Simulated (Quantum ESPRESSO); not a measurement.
# Nb (Im-3m) in Quantum ESPRESSO: notebook

One crystal, Nb, is run at these levels: LDA, PBE, PBEsol, PW91; tasks: phonons.

All numbers are computed with Quantum ESPRESSO 7.5; they aren't measurements. Logs are shortened: lines on timing, memory, paths and dates and some standing lists are left out, and cuts for length are marked.

### 1 The structure

The structure is cubic, space group Im-3m (No. 229). Conventional cell: a = 3.328 Å, b = 3.328 Å, c = 3.328 Å, α = 90.00°, β = 90.00°, γ = 90.00°. Nb (site symmetry m-3m) has 8 Nb at 2.88 Å as nearest neighbours.

### 2 Phonons, LDA

Input file pw.in:

```
&CONTROL
  calculation = 'scf'
  prefix = 'pwscf'
  outdir = './tmp'
  pseudo_dir = './pseudo'
  tprnfor = .true.
  tstress = .true.
  disk_io = 'low'
/
&SYSTEM
  ibrav = 0
  nat = 1
  ntyp = 1
  ecutwfc = 45
  ecutrho = 360
  nbnd = 12
  occupations = 'smearing'
  smearing = 'mv'
  degauss = 0.01469973
/
&ELECTRONS
  conv_thr = 2d-10
  electron_maxstep = 120
  mixing_beta = 0.5
/
ATOMIC_SPECIES
Nb    92.9064 nb_lda_v1.uspp.F.UPF
CELL_PARAMETERS angstrom
  -1.6639500000    1.6639500000    1.6639500000
   1.6639500000   -1.6639500000    1.6639500000
   1.6639500000    1.6639500000   -1.6639500000
ATOMIC_POSITIONS crystal
Nb     0.0000000000    0.0000000000    0.0000000000
K_POINTS automatic
11 11 11 0 0 0
```

Input file relax.in:

```
&CONTROL
  calculation = 'vc-relax'
  prefix = 'pwscf'
  outdir = './tmp'
  pseudo_dir = './pseudo'
  tprnfor = .true.
  tstress = .true.
  disk_io = 'low'
  nstep = 40
  forc_conv_thr = 0.0001
  etot_conv_thr = 1d-06
/
&SYSTEM
  ibrav = 0
  nat = 1
  ntyp = 1
  ecutwfc = 45
  ecutrho = 360
  nbnd = 12
  occupations = 'smearing'
  smearing = 'mv'
  degauss = 0.01469973
/
&ELECTRONS
  conv_thr = 2d-10
  electron_maxstep = 120
  mixing_beta = 0.5
/
&IONS
  ion_dynamics = 'bfgs'
/
&CELL
  cell_dynamics = 'bfgs'
  press = 0
  press_conv_thr = 0.2
/
ATOMIC_SPECIES
Nb    92.9064 nb_lda_v1.uspp.F.UPF
CELL_PARAMETERS angstrom
  -1.6639500000    1.6639500000    1.6639500000
   1.6639500000   -1.6639500000    1.6639500000
   1.6639500000    1.6639500000   -1.6639500000
ATOMIC_POSITIONS crystal
Nb     0.0000000000    0.0000000000    0.0000000000
K_POINTS automatic
11 11 11 0 0 0
```

Input file scf2.in:

```
&CONTROL
  calculation = 'scf'
  prefix = 'pwscf'
  outdir = './tmp'
  pseudo_dir = './pseudo'
  tprnfor = .true.
  tstress = .true.
  disk_io = 'low'
/
&SYSTEM
  ibrav = 0
  nat = 1
  ntyp = 1
  ecutwfc = 45
  ecutrho = 360
  nbnd = 12
  occupations = 'smearing'
  smearing = 'mv'
  degauss = 0.01469973
/
&ELECTRONS
  conv_thr = 1d-13
  electron_maxstep = 120
  mixing_beta = 0.5
  startingpot = 'file'
  startingwfc = 'file'
/
ATOMIC_SPECIES
Nb    92.9064 nb_lda_v1.uspp.F.UPF
CELL_PARAMETERS angstrom
  -1.6243781311    1.6243781311    1.6243781311
   1.6243781311   -1.6243781311    1.6243781311
   1.6243781311    1.6243781311   -1.6243781311
ATOMIC_POSITIONS crystal
Nb     0.0000000000    0.0000000000    0.0000000000
K_POINTS automatic
11 11 11 0 0 0
```

Input file ph.in:

```
phonons of Nb
&INPUTPH
  prefix = 'pwscf'
  outdir = './tmp'
  tr2_ph = 1d-18
  fildyn = 'dyn'
  niter_ph = 90
  alpha_mix(1) = 0.4
/
0.4330127019 0.4330127019 0.0000000000
```

Potentials or basis: GBRV 1.5 LDA.

Launch:

```console
$ OMP_NUM_THREADS=1 mpirun -n 4 pw.x -nk 4 -in pw.in > pw.out
$ OMP_NUM_THREADS=1 mpirun -n 4 pw.x -nk 4 -in relax.in > relax.out
$ OMP_NUM_THREADS=1 mpirun -n 4 pw.x -nk 4 -in scf2.in > scf2.out
$ OMP_NUM_THREADS=1 mpirun -n 4 ph.x -nk 4 -in ph.in > ph.out
```

pw.out:

```text
This program is part of the open-source Quantum ESPRESSO suite
     for quantum simulation of materials; please cite
[... 6 lines left out ...]
     using ibrav=0 with symmetry is DISCOURAGED, use correct ibrav instead

     K-points division:     npool     =       4
     Subspace diagonalization in iterative solution of the eigenvalue problem:
     a serial algorithm will be used

     G-vector sticks info
     --------------------
     sticks:   dense  smooth     PW     G-vecs:    dense   smooth      PW
     Sum         801     399    129                14363     5089     959

     Using Slab Decomposition

     bravais-lattice index     =            0
     lattice parameter (alat)  =       5.4463  a.u.
     unit-cell volume          =     124.3591 (a.u.)^3
     number of atoms/cell      =            1
     number of atomic types    =            1
     number of electrons       =        13.00
     number of Kohn-Sham states=           12
     kinetic-energy cutoff     =      45.0000  Ry
     charge density cutoff     =     360.0000  Ry
     scf convergence threshold =      2.0E-10
     mixing beta               =       0.5000
     number of iterations used =            8  plain     mixing
     Exchange-correlation= SLA  PZ   NOGX NOGC
                           (   1   1   0   0   0   0   0)

     celldm(1)=   5.446278  celldm(2)=   0.000000  celldm(3)=   0.000000
     celldm(4)=   0.000000  celldm(5)=   0.000000  celldm(6)=   0.000000

     crystal axes: (cart. coord. in units of alat)
               a(1) = (  -0.577350   0.577350   0.577350 )
               a(2) = (   0.577350  -0.577350   0.577350 )
               a(3) = (   0.577350   0.577350  -0.577350 )

     reciprocal axes: (cart. coord. in units 2 pi/alat)
               b(1) = ( -0.000000  0.866025  0.866025 )
               b(2) = (  0.866025 -0.000000  0.866025 )
               b(3) = (  0.866025  0.866025  0.000000 )

     PseudoPot. # 1 for Nb read from file:
     nb_lda_v1.uspp.F.UPF
     Pseudo is Ultrasoft + core correction, Zval = 13.0
     Generated by new atomic code, or converted to UPF format
     Using radial grid of  887 points,  6 beta functions with:
                l(1) =   0
                l(2) =   0
                l(3) =   1
                l(4) =   1
                l(5) =   2
                l(6) =   2
     Q(r) pseudized with  6 coefficients,  rinner =    1.000   1.000   1.000
                                                       1.000   1.000

     atomic species   valence    mass     pseudopotential
     Nb               13.00    92.90640     Nb( 1.00)

     48 Sym. Ops., with inversion, found

   Cartesian axes

     site n.     atom                  positions (alat units)
         1        Nb     tau(   1) = (   0.0000000   0.0000000   0.0000000  )

     number of k points=    56  Marzari-Vanderbilt smearing, width (Ry)=  0.0147
                       cart. coord. in units 2pi/alat
        k(    1) = (   0.0000000   0.0000000   0.0000000), wk =   0.0015026
        k(    2) = (   0.0787296   0.0787296   0.0000000), wk =   0.0180316
        k(    3) = (   0.1574592   0.1574592   0.0000000), wk =   0.0180316
        k(    4) = (   0.2361887   0.2361887   0.0000000), wk =   0.0180316
        k(    5) = (   0.3149183   0.3149183   0.0000000), wk =   0.0180316
        k(    6) = (   0.3936479   0.3936479   0.0000000), wk =   0.0180316
[... 48 lines left out ...]
        k(   55) = (  -0.7872958  -0.0787296  -0.0787296), wk =   0.0120210
        k(   56) = (  -0.0000000  -0.0000000   0.7872958), wk =   0.0090158

     Dense  grid:    14363 G-vectors     FFT dimensions: (  36,  36,  36)

     Smooth grid:     5089 G-vectors     FFT dimensions: (  24,  24,  24)

     Initial potential from superposition of free atoms

     starting charge      12.9978, renormalised to      13.0000
     Starting wfcs are   13 randomized atomic wfcs

     Self-consistent Calculation

     iteration #  1     ecut=    45.00 Ry     beta= 0.50
     Davidson diagonalization with overlap
     ethr =  1.00E-02,  avg # of iterations =  4.3

     Threshold (ethr) on eigenvalues was too large:
     Diagonalizing with lowered threshold

     Davidson diagonalization with overlap
     ethr =  7.21E-04,  avg # of iterations =  1.2

     total energy              =    -118.07498211 Ry
     estimated scf accuracy    <       0.09467441 Ry

     iteration #  2     ecut=    45.00 Ry     beta= 0.50
     Davidson diagonalization with overlap
     ethr =  7.28E-04,  avg # of iterations =  2.0

     total energy              =    -118.08783842 Ry
     estimated scf accuracy    <       0.00331954 Ry

     iteration #  3     ecut=    45.00 Ry     beta= 0.50
     Davidson diagonalization with overlap
     ethr =  2.55E-05,  avg # of iterations =  2.7

     total energy              =    -118.08810769 Ry
     estimated scf accuracy    <       0.00037217 Ry

     iteration #  4     ecut=    45.00 Ry     beta= 0.50
     Davidson diagonalization with overlap
     ethr =  2.86E-06,  avg # of iterations =  2.4

     total energy              =    -118.08812464 Ry
     estimated scf accuracy    <       0.00000875 Ry

     iteration #  5     ecut=    45.00 Ry     beta= 0.50
     Davidson diagonalization with overlap
     ethr =  6.73E-08,  avg # of iterations =  2.2

     total energy              =    -118.08812786 Ry
     estimated scf accuracy    <       0.00000134 Ry

     iteration #  6     ecut=    45.00 Ry     beta= 0.50
     Davidson diagonalization with overlap
     ethr =  1.03E-08,  avg # of iterations =  1.9

     total energy              =    -118.08812806 Ry
     estimated scf accuracy    <       0.00000001 Ry

     iteration #  7     ecut=    45.00 Ry     beta= 0.50
     Davidson diagonalization with overlap
     ethr =  9.89E-11,  avg # of iterations =  2.2

     total energy              =    -118.08812806 Ry
     estimated scf accuracy    <          1.7E-09 Ry

     iteration #  8     ecut=    45.00 Ry     beta= 0.50
     Davidson diagonalization with overlap
     ethr =  1.29E-11,  avg # of iterations =  2.0

     End of self-consistent calculation

          k = 0.0000 0.0000 0.0000 (   627 PWs)   bands (ev):

   -37.0405 -12.4385 -12.4385 -12.4385  11.3342  17.5652  17.5652  17.5652
    20.3920  20.3920  31.3712  31.3712

          k = 0.0787 0.0787 0.0000 (   631 PWs)   bands (ev):

   -37.0229 -12.5472 -12.4718 -12.4394  11.6628  17.3677  17.5114  17.8822
    20.1146  20.3955  31.6247  31.9401

          k = 0.1575 0.1575 0.0000 (   633 PWs)   bands (ev):

   -36.9752 -12.8316 -12.5600 -12.4417  12.5230  16.8851  17.2641  18.8012
    19.8116  20.4418  31.9243  33.2034

          k = 0.2362 0.2362 0.0000 (   636 PWs)   bands (ev):

   -36.9120 -13.1901 -12.6733 -12.4448  13.4350  16.3324  17.1538  19.9662
    20.2152  20.5891  31.1634  32.5492

          k = 0.3149 0.3149 0.0000 (   638 PWs)   bands (ev):

   -36.8533 -13.5072 -12.7754 -12.4477  13.7067  15.8832  17.9832  20.3138
    20.8301  21.8820  29.8093  30.6225

          k = 0.3936 0.3936 0.0000 (   636 PWs)   bands (ev):

   -36.8180 -13.6905 -12.8351 -12.4495  13.6016  15.6372  19.1940  20.4389
    21.0383  23.2166  28.9037  29.1276

          k = 0.1575 0.0787 0.0787 (   635 PWs)   bands (ev):

   -36.9902 -12.7426 -12.5091 -12.4655  12.2669  17.1160  17.2180  18.5600
    19.7463  20.5044  32.0928  32.7740

          k = 0.2362 0.1575 0.0787 (   629 PWs)   bands (ev):

   -36.9347 -13.0477 -12.6159 -12.4784  13.2335  16.6078  16.8867  19.5999
    19.8233  20.7053  32.0485  33.0253

          k = 0.3149 0.2362 0.0787 (   637 PWs)   bands (ev):

   -36.8737 -13.3635 -12.7429 -12.4843  13.8993  16.1100  17.1070  19.9119
    20.9088  21.4580  30.6438  31.7135

          k = 0.3936 0.3149 0.0787 (   638 PWs)   bands (ev):

   -36.8266 -13.5964 -12.8399 -12.4880  13.8947  15.7822  18.1289  20.2786
    21.1519  23.0942  29.3446  29.8950

          k = 0.4724 0.3936 0.0787 (   632 PWs)   bands (ev):

   -36.8089 -13.6817 -12.8758 -12.4894  13.8087  15.6682  18.7698  20.3085
    21.3821  23.8814  28.6098  29.2499

          k = 0.3149 0.1575 0.1575 (   634 PWs)   bands (ev):

   -36.8813 -13.2856 -12.7271 -12.5279  14.1257  16.2427  16.5660  19.6014
    20.9825  21.4534  31.2605  32.5180

          k = 0.3936 0.2362 0.1575 (   636 PWs)   bands (ev):

   -36.8317 -13.4736 -12.8778 -12.5498  14.5176  15.9303  16.9495  19.9347
    21.1465  23.3277  29.7000  31.2884

          k = 0.4724 0.3149 0.1575 (   632 PWs)   bands (ev):

   -36.8020 -13.5741 -12.9807 -12.5581  14.4260  15.8166  17.6098  20.2244
    21.3528  24.8963  28.2083  30.0981

          k = 0.4724 0.2362 0.2362 (   633 PWs)   bands (ev):

   -36.7995 -13.4822 -13.0722 -12.5855  14.9287  15.8985  16.8952  20.2587
    21.1524  25.4144  28.1413  30.2528

          k = 0.5511 0.3149 0.2362 (   629 PWs)   bands (ev):

   -36.7874 -13.4417 -13.1921 -12.5954  14.9861  16.0366  16.8254  20.5382
    21.1282  26.8549  27.2172  29.1221

          k = 0.1575 0.1575 0.1575 (   631 PWs)   bands (ev):

   -36.9486 -13.0027 -12.5186 -12.5186  13.0606  16.6565  16.6565  19.8233
    20.2034  20.2034  32.6778  33.0675

          k = 0.2362 0.2362 0.1575 (   632 PWs)   bands (ev):

   -36.8937 -13.2703 -12.6544 -12.5312  14.0407  16.1447  16.3888  20.2017
    20.5928  21.4781  31.8093  32.3356

          k = 0.3149 0.3149 0.1575 (   637 PWs)   bands (ev):

   -36.8428 -13.4837 -12.8052 -12.5430  14.3702  15.7808  17.0916  20.4294
    20.8936  23.2650  30.1891  30.4096

          k = 0.3936 0.3936 0.1575 (   635 PWs)   bands (ev):

   -36.8122 -13.6005 -12.9018 -12.5500  14.2405  15.5945  18.2078  20.5955
    21.0808  24.5945  28.3713  29.5517

          k =-0.0000-0.0000 0.1575 (   639 PWs)   bands (ev):

   -37.0056 -12.5846 -12.5056 -12.5056  11.9816  17.5185  17.5185  17.8635
    19.4824  20.7136  32.2191  32.4814

          k = 0.3149 0.2362 0.2362 (   635 PWs)   bands (ev):

   -36.8488 -13.4251 -12.7646 -12.6098  14.8972  15.9064  16.1490  20.4175
    20.8885  23.3994  30.5971  31.5212
[... 98 lines left out ...]
   -36.8036 -13.4220 -12.9144 -12.7223  14.6472  16.2042  17.1458  18.9468
    21.5562  22.2707  30.3836  32.9436

          k = 0.0787-0.0787 0.4724 (   635 PWs)   bands (ev):

   -36.8039 -13.3195 -12.9514 -12.7836  14.9610  15.7372  17.6778  18.7154
    20.8325  22.2507  30.9519  33.5475

          k =-0.0000-0.2362 0.5511 (   633 PWs)   bands (ev):

   -36.7714 -13.5800 -12.9771 -12.7147  14.4338  16.4881  16.9431  18.9385
    22.9662  23.6797  28.7819  32.1448

          k = 0.0787-0.1575 0.5511 (   632 PWs)   bands (ev):

   -36.7628 -13.4672 -13.0736 -12.7837  14.9042  15.6294  17.3334  19.2857
    21.7645  24.0138  29.4722  31.6448

          k =-0.7873-0.2362-0.2362 (   635 PWs)   bands (ev):

   -36.7474 -13.5245 -13.1189 -12.7804  14.7161  15.8383  17.0813  19.3836
    22.4563  25.5040  27.9526  30.5724

          k =-0.7086-0.1575-0.2362 (   636 PWs)   bands (ev):

   -36.7384 -13.4318 -13.2610 -12.7883  15.1213  15.3199  16.8887  20.4363
    21.5530  26.4150  28.0140  29.4171

          k =-0.0000-0.0000 0.4724 (   631 PWs)   bands (ev):

   -36.8047 -13.1815 -12.9316 -12.9316  14.9432  15.7645  18.4175  18.4175
    20.0220  21.9231  31.7802  34.3490

          k =-0.0000-0.0787 0.5511 (   634 PWs)   bands (ev):

   -36.7559 -13.3437 -13.0437 -12.9710  14.9354  15.1872  18.5623  18.9903
    21.3226  22.7603  31.1390  32.3282

          k =-0.0000-0.1575 0.6298 (   638 PWs)   bands (ev):

   -36.7266 -13.4725 -13.1091 -12.9588  14.5495  15.1752  18.4657  19.1164
    22.7401  24.6569  28.5601  30.5565

          k = 0.0787-0.0787 0.6298 (   641 PWs)   bands (ev):

   -36.7189 -13.3951 -13.1874 -13.0017  14.5935  14.8198  18.5973  20.0993
    21.8920  24.4247  29.3686  30.1738

          k =-0.7873-0.1575-0.1575 (   645 PWs)   bands (ev):

   -36.7051 -13.4146 -13.2558 -12.9967  14.4442  14.6884  18.4944  20.6028
    22.3081  26.3808  27.5058  28.8866

          k =-0.0000-0.0000 0.6298 (   646 PWs)   bands (ev):

   -36.7116 -13.3034 -13.1598 -13.1598  14.4096  14.6319  19.9723  19.9723
    21.4733  23.4256  30.3838  30.3838

          k =-0.0000-0.0787 0.7086 (   647 PWs)   bands (ev):

   -36.6852 -13.3719 -13.2276 -13.1760  14.0723  14.2509  20.3638  20.5753
    22.5468  25.1147  28.0045  28.6645

          k =-0.7873-0.0787-0.0787 (   646 PWs)   bands (ev):

   -36.6725 -13.3290 -13.3290 -13.1873  13.9549  13.9549  20.4780  22.1506
    22.1506  26.7668  26.7668  27.1532

          k =-0.0000-0.0000 0.7873 (   650 PWs)   bands (ev):

   -36.6604 -13.3166 -13.2968 -13.2968  13.7029  13.7545  22.0883  22.0883
    22.5257  25.6343  26.8541  26.8541

     the Fermi energy is    17.1821 ev

!    total energy              =    -118.08812806 Ry
     estimated scf accuracy    <          1.7E-10 Ry
     smearing contrib. (-TS)   =       0.00022229 Ry
     internal energy E=F+TS    =    -118.08835035 Ry

     The total energy is F=E-TS. E is the sum of the following terms:
     one-electron contribution =     -17.19583107 Ry
     hartree contribution      =      15.20128481 Ry
     xc contribution           =     -18.29636434 Ry
     ewald contribution        =     -97.79743974 Ry

     convergence has been achieved in   8 iterations

     Forces acting on atoms (cartesian axes, Ry/au):

     atom    1 type  1   force =     0.00000000    0.00000000    0.00000000

     Total force =     0.000000     Total SCF correction =     0.000000

     Computing stress (Cartesian axis) and pressure

          total   stress  (Ry/bohr**3)                   (kbar)     P=     -119.81
  -0.00081448  -0.00000000   0.00000000         -119.81       -0.00        0.00
  -0.00000000  -0.00081448   0.00000000           -0.00     -119.81        0.00
   0.00000000   0.00000000  -0.00081448            0.00        0.00     -119.81

=------------------------------------------------------------------------------=
   JOB DONE.
=------------------------------------------------------------------------------=
```

Run time: 47 s. Hardware: 4 MPI ranks of Intel Xeon Platinum 8488C (Sapphire Rapids), shared host; peak memory 0.36 GiB.

What came out:

| Item | Value |
| --- | --- |
| Free energy | -1606.7186 eV |
| Relaxed volume | 17.14 Å³/atom |
| Relaxed cell | a = 2.814 Å, b = 2.814 Å, c = 2.814 Å, α = 109.47°, β = 109.47°, γ = 109.47° |
| Space group after relaxing (to 0.05 Å) | Im-3m (No. 229) |
| Pressure after relaxing | 0.0 GPa |
| Band gap on the k mesh | none (metal or under the smearing width) |
| Highest phonon frequency at the q point run | 152 cm⁻¹ |

The path:
```tsv
step	energy change (eV)	largest force (eV/Å)	pressure (GPa)	volume (Å³)
1	0.0000	0.0000	-11.98	18.43
2	-0.0491	0.0000	-1.91	17.33
3	-0.0501	0.0000	0.15	17.13
4	-0.0501	0.0000	0.00	17.14
5	-0.0501	0.0000	0.00	17.14
```

Final structure:
```
Nb
1.0
    -1.62438    1.62438    1.62438
     1.62438   -1.62438    1.62438
     1.62438    1.62438   -1.62438
Nb
1
Direct
  0.00000 0.00000 0.00000
```

Phonon frequencies in cm⁻¹ (negative: imaginary):
```tsv
q point	frequencies
(0.000, 0.000, 0.500)	126 131 152
```

Phonon modes at q = (0.000, 0.000, 0.500) in reciprocal lattice units:
| mode | symmetry | cm⁻¹ |
| --- | --- | --- |
| 1 | B_2u | 126 |
| 2 | B_1u | 131 |
| 3 | B_3u | 152 |

Caveat: the q point doesn't lie on the k mesh, which can shift a metal's frequencies strongly unless the mesh is converged.

(Continued in part 2 of 3.)
